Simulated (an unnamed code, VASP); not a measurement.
**Si55C53 (Si_C1) in two plane-wave programs**

One calculation is typed for both programs; each brings its own data sets. How far apart do they land? Of the first pair: The structure shown is the start of the unnamed-code relaxation below; VASP solves that cell, so the two are compared at the walk's first step.

Calculated with the unnamed code; plane waves, with VASP 6.6.1 beside it; r2SCAN.

### Step 1. The structure

The cell holds 108 atoms: 55 Si and 53 C. Its edges and angles: a = 9.236 Å, b = 9.236 Å, c = 15.108 Å, α = 90.0°, β = 90.0°, γ = 120.0°. It derives from SiC (SiC (P6_3mc)). Nearest the centre at fractional (0.556, 0.444, 0.542): Si31 at 0.05 Å, Si48 at 1.86 Å, Si27 at 1.87 Å, Si29 at 1.88 Å, Si54 at 1.92 Å, C101 at 3.03 Å, C82 at 3.06 Å, C76 at 3.07 Å. The cell carries charge +2.

### Step 2. The unnamed code: relaxation, r2SCAN

The unnamed code runs on its PAW soft_1 files.

The two programs are compared at the cell with which this relaxation starts, whose forces are those of its first step.

The input, input.yaml:

```yaml
crystal:
  lattice:
    - [9.23599493, 0.0, 0.0]
    - [-4.61799746, 7.99860624, 0.0]
    - [0.0, 0.0, 15.1078644]
  atoms:
    - { symbol: Si, position: [0.11111111, 0.22222222, 0.8329854] }
    - { symbol: Si, position: [0.22222222, 0.11111111, 0.3329854] }
    - { symbol: Si, position: [0.22222222, 0.11111111, 0.66650102] }
[... 1 atom line left out ...]
    - { symbol: Si, position: [0.0, 0.0, 0.49972248] }
[... 2 atom lines left out ...]
    - { symbol: C, position: [0.0, 0.0, 0.37436694] }
    - { symbol: C, position: [0.11111111, 0.22222222, 0.70799668] }
[... 1 atom line left out ...]
    - { symbol: C, position: [0.22222222, 0.11111111, 0.54152848] }
[... 5 atom lines left out ...]
    - { symbol: Si, position: [0.0, 0.33333333, 0.49972248] }
[... 1 atom line left out ...]
    - { symbol: C, position: [0.0, 0.33333333, 0.87436694] }
    - { symbol: C, position: [0.0, 0.33333333, 0.37436694] }
    - { symbol: C, position: [0.11111111, 0.55555556, 0.70799668] }
[... 1 atom line left out ...]
    - { symbol: C, position: [0.22222222, 0.44444444, 0.54152848] }
[... 1 atom line left out ...]
    - { symbol: Si, position: [0.11111111, 0.88888889, 0.8329854] }
    - { symbol: Si, position: [0.22222222, 0.77777778, 0.3329854] }
    - { symbol: Si, position: [0.22222222, 0.77777778, 0.66650102] }
[... 1 atom line left out ...]
    - { symbol: Si, position: [0.0, 0.66666667, 0.49972248] }
[... 1 atom line left out ...]
    - { symbol: C, position: [0.0, 0.66666667, 0.87436694] }
[... 1 atom line left out ...]
    - { symbol: C, position: [0.11111111, 0.88888889, 0.70799668] }
    - { symbol: C, position: [0.22222222, 0.77777778, 0.20799668] }
[... 1 atom line left out ...]
    - { symbol: C, position: [0.11111111, 0.88888889, 0.04152848] }
[... 5 atom lines left out ...]
    - { symbol: Si, position: [0.33333333, 0.0, 0.99972248] }
[... 1 atom line left out ...]
    - { symbol: C, position: [0.33333333, 0.0, 0.37436694] }
    - { symbol: C, position: [0.44444444, 0.22222222, 0.70799668] }
    - { symbol: C, position: [0.55555556, 0.11111111, 0.20799668] }
[... 1 atom line left out ...]
    - { symbol: C, position: [0.44444444, 0.22222222, 0.04152848] }
[... 2 atom lines left out ...]
    - { symbol: Si, position: [0.55555556, 0.44444444, 0.66650102] }
    - { symbol: Si, position: [0.44444444, 0.55555556, 0.16650102] }
[... 1 atom line left out ...]
    - { symbol: Si, position: [0.33333333, 0.33333333, 0.99972248] }
[... 3 atom lines left out ...]
    - { symbol: C, position: [0.55555556, 0.44444444, 0.20799668] }
[... 1 atom line left out ...]
    - { symbol: C, position: [0.44444444, 0.55555556, 0.04152848] }
[... 5 atom lines left out ...]
    - { symbol: Si, position: [0.33333333, 0.66666667, 0.99972248] }
[... 2 atom lines left out ...]
    - { symbol: C, position: [0.44444444, 0.88888889, 0.70799668] }
[... 5 atom lines left out ...]
    - { symbol: Si, position: [0.88888889, 0.11111111, 0.66650102] }
    - { symbol: Si, position: [0.77777778, 0.22222222, 0.16650102] }
[... 1 atom line left out ...]
    - { symbol: Si, position: [0.66666667, 0.0, 0.99972248] }
[... 2 atom lines left out ...]
    - { symbol: C, position: [0.77777778, 0.22222222, 0.70799668] }
    - { symbol: C, position: [0.88888889, 0.11111111, 0.20799668] }
[... 3 atom lines left out ...]
    - { symbol: Si, position: [0.88888889, 0.44444444, 0.3329854] }
[... 2 atom lines left out ...]
    - { symbol: Si, position: [0.66666667, 0.33333333, 0.49972248] }
[... 3 atom lines left out ...]
    - { symbol: C, position: [0.77777778, 0.55555556, 0.70799668] }
[... 4 atom lines left out ...]
    - { symbol: Si, position: [0.88888889, 0.77777778, 0.3329854] }
    - { symbol: Si, position: [0.88888889, 0.77777778, 0.66650102] }
[... 1 atom line left out ...]
    - { symbol: Si, position: [0.66666667, 0.66666667, 0.49972248] }
[... 2 atom lines left out ...]
    - { symbol: C, position: [0.66666667, 0.66666667, 0.37436694] }
    - { symbol: C, position: [0.77777778, 0.88888889, 0.70799668] }
[... 1 atom line left out ...]
    - { symbol: C, position: [0.88888889, 0.77777778, 0.54152848] }
    - { symbol: C, position: [0.77777778, 0.88888889, 0.04152848] }
  host:
    repeats: [3, 3, 1]
    atoms:
      - { symbol: Si, position: [0.33333333, 0.66666667, 0.8329854] }
      - { symbol: Si, position: [0.66666667, 0.33333333, 0.3329854] }
      # ... 10 more atoms of the perfect host
total_charge: 2
basis:
  ecutwfc: 500
  xc_grid: 2
hamiltonian:
  xc: r2scan
  pseudopotentials: { kind: paw, paw: { folder: soft_1 } }
kpoints:
  mp_grid: { grid: [1, 1, 1], shift: [0.25, 0.25, 0.25] }
magnetization:
  spin_polarized: true
  initial_magnetization: 2
  spin_locking: { lock_magnetization: hard }
scf:
  occupations: { method: fixed }
  max_iter: 100
output:
  forces: true
  charged_corrections:
    epsilon: [7.09, 7.09, 7.35]
    static_epsilon: [10.43, 10.43, 10.95]
    defect_position: [0.555556, 0.444444, 0.541528]
relax:
  f_tol: 0.02
  max_steps: 80
  random_displacement: { amplitude: 0.05, seed: 5899 }
checkpoint:
  write: "../qp2_M2.relax.run"
  compress: false
  write_wavefunctions: true
  write_every: 100000
```

Launch:

```console
> dft run input.yaml --threads 8 --pin off --max-ram 15073MiB --backend cpu --events-out ev --progress --plain --runs-dir out
```

Numbers of over 12 decimals in the logs are rounded to 6 here.

The program printed:

```text
Warning: This run holds its total moment fixed (magnetization.spin_locking.lock_magnetization: hard) and mixes its density by anderson or broyden (scf.mixing.algorithm, typed or taken by auto). Slabs with a fixed moment have converged under broyden above another state at the same moment, at the default mixing steps and at smaller ones, and under scf.lower_state_search: standard, light or off a state that such a mixer [...]
Engine: dft, aarch64-unknown-linux-gnu
Pseudopotentials: kind: paw
Pseudopotential: Si, paw, valence charge 4, recommended cutoff 500 eV (meta_gga), soft_1/Si.paw
Pseudopotential: C, paw, valence charge 4, recommended cutoff 500 eV (meta_gga), soft_1/C.paw
Functional definition: r2SCAN
  parameter k0 = 0.174
  parameter k1 = 0.065
  parameter a1 = 4.9479
  exchange = r2scan_x(k0 = k0, k1 = k1, a1 = a1)
  correlation = r2scan_c
Crystal: 108 atoms, lattice volume = 1116.095 Å³
Basis set: ecut = 500 eV, 28399 PW (Γ), exchange–correlation on 144×144×240 points (8 copies of the dense FFT grid, shifted against one another)
Bands: 324, of which v1, the nominal top of the filled ones, is band 215 counted from 1 (214 counted from 0)
Symmetry: 1 space group operations
k-points: 1
Non-local potential: Si, projectors of the file, l = 0: 2, l = 1: 2, l = 2: 1
Non-local potential: C, projectors of the file, l = 0: 2, l = 1: 2, l = 2: 1
PAW form: soft (Blöchl's): semilocal exchange-correlation on the pseudo side does not see the compensation charge
PAW frozen core: Si, regenerated for the run's functional (the file was generated under x = pbe(κ = 0.804, μ = 0.219515), c = pbe(β = 0.066725))
PAW frozen core: C, regenerated for the run's functional (the file was generated under x = pbe(κ = 0.804, μ = 0.219515), c = pbe(β = 0.066725))
PAW one-centre angular grid: Si, 302 points (default); XC on 160 Gauss nodes
PAW one-centre angular grid: C, 302 points (default); XC on 219 of its mesh's 2255 points in the sphere
Initial density: superposition of atomic densities (chi_scale 0.1, normalization cell)
Starting moments: Σ|m| = 2 μB on 108 of 108 sites
Initial wavefunctions: pseudopotential atomic-orbital guess
Functional: x = r2scan, c = r2scan; τ floored in thin density (d = 2e-4 eV/Å³)
SCF iter   1: F=—  HF=-48601.300238 eV  |F-HF|=—  |Δ(HF+E_count)|=         —  Δρ=7.25e-2 (↑7.25e-2 ↓7.11e-2)  dr2=2.84e2  dr2_τ=7.25e0  dr2_m=2.67e-2  M=2.000 μB ∫|m|=2.002 μB  β_m=1.20  ethr=3.10e-3  ⟨swp⟩=5.0  Hψ=2225  notcnv=0  defer=207
preconditioner: auto → Resta (q_TF=auto, 2.327 Å⁻¹)  ε∞=3.9  [insulator: Δε(μ)=0.046 eV  Ē_g=13.616 eV  n_scr=244 (ndim 8)  ℏωp=23.0 eV  f_vac=0.000  ε∞_Penn≈3.9]
spin=Collinear: Resta preconditioning applied to the charge; magnetization (m = ρ↑ − ρ↓) channel mixes plain (no charge-response kernel on spin).
SCF iter   2: F=—  HF=-48545.169715 eV  |F-HF|=—  |Δ(HF+E_count)|=    5.61e1  Δρ=4.19e-2 (↑4.19e-2 ↓4.16e-2)  dr2=9.28e1  dr2_τ=3.93e-1  dr2_m=9.73e-3  M=2.000 μB ∫|m|=2.253 μB  β_m=1.20  ethr=3.10e-3  ⟨swp⟩=3.0  Hψ=1104  notcnv=0  defer=214  κ⁻¹=1.0e0(r=1)
SCF iter   3: F=—  HF=-48527.982512 eV  |F-HF|=—  |Δ(HF+E_count)|=    1.72e1  Δρ=1.60e-2 (↑1.60e-2 ↓1.60e-2)  dr2=8.27e0  dr2_τ=3.65e-2  dr2_m=1.45e-2  M=2.000 μB ∫|m|=2.407 μB  β_m=1.20  ethr=3.10e-3  ⟨swp⟩=3.0  Hψ=885  notcnv=0  defer=212  κ⁻¹=6.8e-2(r=2)
SCF iter   4: F=—  HF=-48528.678516 eV  |F-HF|=—  |Δ(HF+E_count)|=   6.96e-1  Δρ=1.04e-2 (↑1.04e-2 ↓1.04e-2)  dr2=2.88e0  dr2_τ=1.49e-2  dr2_m=6.25e-4  M=2.000 μB ∫|m|=2.326 μB  β_m=1.20  ethr=1.92e-3  ⟨swp⟩=3.0  Hψ=999  notcnv=0  defer=214  κ⁻¹=4.1e-3(r=3)
SCF iter   5: F=—  HF=-48529.114201 eV  |F-HF|=—  |Δ(HF+E_count)|=   4.36e-1  Δρ=2.12e-3 (↑1.70e-3 ↓2.12e-3)  dr2=2.64e-1  dr2_τ=2.16e-3  dr2_m=4.98e-3  M=2.000 μB ∫|m|=2.263 μB  β_m=1.20  ethr=6.69e-4  ⟨swp⟩=3.5  Hψ=878  notcnv=0  defer=214  κ⁻¹=1.1e-3(r=4)
SCF iter   6: F=—  HF=-48529.126071 eV  |F-HF|=—  |Δ(HF+E_count)|=   1.19e-2  Δρ=1.18e-3 (↑1.07e-3 ↓1.18e-3)  dr2=8.19e-2  dr2_τ=4.02e-4  dr2_m=5.19e-4  M=2.000 μB ∫|m|=2.255 μB  β_m=1.20  ethr=6.14e-5  ⟨swp⟩=2.5  Hψ=447  notcnv=0  defer=214  κ⁻¹=2.5e-4(r=5)
SCF iter   7: F=—  HF=-48529.130161 eV  |F-HF|=—  |Δ(HF+E_count)|=   4.09e-3  Δρ=6.01e-4 (↑5.49e-4 ↓6.01e-4)  dr2=1.84e-2  dr2_τ=9.39e-5  dr2_m=1.98e-4  M=2.000 μB ∫|m|=2.279 μB  β_m=1.20  ethr=1.90e-5  ⟨swp⟩=2.5  Hψ=612  notcnv=0  defer=214  κ⁻¹=2.3e-5(r=6)
[...]
- { symbol: Si, position: [0.220136, 0.109735, 0.667268] }
    - { symbol: Si, position: [0.110486, 0.221921, 0.165599] }
    - { symbol: Si, position: [-0.000209002, 9.028782053173827e-5, 0.498822] }
    - { symbol: Si, position: [0.000487568, -0.000473602, 0.999618] }
    - { symbol: C, position: [0.000912403, -0.000738573, 0.874391] }
    - { symbol: C, position: [-0.00102387, 0.000675272, 0.373927] }
    - { symbol: C, position: [0.111179, 0.221676, 0.708214] }
    - { symbol: C, position: [0.221349, 0.110512, 0.206604] }
    - { symbol: C, position: [0.216747, 0.104530, 0.541974] }
    - { symbol: C, position: [0.110991, 0.221704, 0.041231] }
    - { symbol: Si, position: [0.111747, 0.554971, 0.833665] }
    - { symbol: Si, position: [0.220362, 0.445695, 0.330357] }
    - { symbol: Si, position: [0.220557, 0.443124, 0.667489] }
    - { symbol: Si, position: [0.111420, 0.555951, 0.165374] }
    - { symbol: Si, position: [-0.000356429, 0.333120, 0.498581] }
    - { symbol: Si, position: [0.000352672, 0.332740, 0.999618] }
    - { symbol: C, position: [0.000821388, 0.332710, 0.874369] }
    - { symbol: C, position: [-0.001022, 0.334150, 0.373985] }
    - { symbol: C, position: [0.111844, 0.555639, 0.708395] }
    - { symbol: C, position: [0.221452, 0.444643, 0.206810] }
    - { symbol: C, position: [0.218480, 0.445394, 0.542037] }
    - { symbol: C, position: [0.111233, 0.555033, 0.041259] }
    - { symbol: Si, position: [0.111700, 0.888411, 0.833625] }
    - { symbol: Si, position: [0.221818, 0.778026, 0.331634] }
    - { symbol: Si, position: [0.222507, 0.777598, 0.666464] }
    - { symbol: Si, position: [0.111148, 0.888558, 0.165223] }
    - { symbol: Si, position: [0.00161285, 0.668709, 0.498234] }
    - { symbol: Si, position: [0.00117863, 0.666520, 1.000460] }
    - { symbol: C, position: [0.00286788, 0.667040, 0.875550] }
    - { symbol: C, position: [-0.000668945, 0.667608, 0.373511] }
    - { symbol: C, position: [0.111930, 0.888316, 0.708513] }
    - { symbol: C, position: [0.221923, 0.777862, 0.207382] }
    - { symbol: C, position: [0.222468, 0.777471, 0.541237] }
    - { symbol: C, position: [0.111444, 0.888686, 0.041238] }
    - { symbol: Si, position: [0.443754, 0.219263, 0.837459] }
    - { symbol: Si, position: [0.552833, 0.108521, 0.330177] }
    - { symbol: Si, position: [0.556563, 0.110190, 0.667791] }
    - { symbol: Si, position: [0.444063, 0.222147, 0.165878] }
    - { symbol: Si, position: [0.331143, -0.00175065, 0.498188] }
    - { symbol: Si, position: [0.333506, -0.000987785, 1.000527] }
    - { symbol: C, position: [0.333337, -0.0024666, 0.875403] }
    - { symbol: C, position: [0.332220, 0.000528163, 0.373494] }
    - { symbol: C, position: [0.442054, 0.216994, 0.711078] }
    - { symbol: C, position: [0.554894, 0.110783, 0.206775] }
    - { symbol: C, position: [0.553225, 0.107064, 0.542111] }
    - { symbol: C, position: [0.444766, 0.221931, 0.041382] }
    - { symbol: Si, position: [0.443827, 0.556418, 0.837511] }
    - { symbol: Si, position: [0.554187, 0.445234, 0.332428] }
[...]
- { symbol: Si, position: [0.683730, 0.316165, 0.492041] }
    - { symbol: Si, position: [0.667371, 0.332691, 1.000527] }
[...]
- { symbol: C, position: [0.892723, 0.446741, 0.542125] }
    - { symbol: C, position: [0.778151, 0.555364, 0.041375] }
    - { symbol: Si, position: [0.778785, 0.889114, 0.833595] }
    - { symbol: Si, position: [0.890880, 0.779750, 0.330159] }
    - { symbol: Si, position: [0.890473, 0.779979, 0.667428] }
    - { symbol: Si, position: [0.777968, 0.889319, 0.165642] }
    - { symbol: Si, position: [0.685958, 0.700383, 0.493564] }
    - { symbol: Si, position: [0.667474, 0.666801, 1.000577] }
    - { symbol: C, position: [0.667759, 0.666512, 0.875032] }
    - { symbol: C, position: [0.668454, 0.671345, 0.371027] }
    - { symbol: C, position: [0.778443, 0.888951, 0.708233] }
    - { symbol: C, position: [0.889222, 0.778384, 0.206672] }
    - { symbol: C, position: [0.895339, 0.783123, 0.542066] }
    - { symbol: C, position: [0.778318, 0.889031, 0.041271] }
```

Elapsed: 4.8 min, on 8 threads of Arm Neoverse V1, shared host; peak memory 5.3 GiB.

In the SCF lines HF is the Harris–Foulkes energy and dr2 the Hartree energy of the density residual, in eV; the loop may stop once dr2 is under the threshold and the program's other checks hold. Hψ counts applications of the Hamiltonian.

(Part 1 of 2 ends here.)

[Lines on the potential files, build, host, timing and source positions are cut from VASP's logs without a mark.]

[Logs are printed without paths, hosts, clocks, repeated set-up lines and the standing remarks that a program may print on its own settings, such as how far it seeks lower states.]

[Hosts, paths, dates, database ids (printed as entryN), source tags and the programs' standing remarks are cut or masked in the printed files.]

[VASP runs that did not converge can be left out without a line of their own.]
